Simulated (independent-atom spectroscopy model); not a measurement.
**Cd₂B₂O₅: microprobe k-ratios**

Material: Cd₂B₂O₅, density 5.114 g/cm³ (from a DFT-relaxed cell). k-ratios are calculated against notional pure-element standards by Monte Carlo with 8000 tracks; absorption is included, secondary fluorescence is not, and H to Be give no line. Absorption of lines under 1 keV comes from tables that are poor there, so their k-ratios are uncertain by tens of per cent; lines near an edge of the matrix are ill-defined too.

Beam 20 keV at normal incidence, take-off angle 40°.

| line | mass share (%) | k-ratio | k / mass fraction | escaping fraction | mean depth (nm) |
| --- | --- | --- | --- | --- | --- |
| Cd Lα | 68.9 | 0.641 | 0.93 | 0.86 | 520 |
| B Kα | 6.6 | 0.0615 | 0.93 | 0.12 | 610 |
| O Kα | 24.5 | 0.0456 | 0.19 | 0.08 | 600 |

Run: 0.84 s of CPU time on 1 thread of Intel(R) Xeon(R) Processor @ 2.60GHz (shared host), peak memory 0.87 GiB. The time includes the standards where they had not yet been cached.
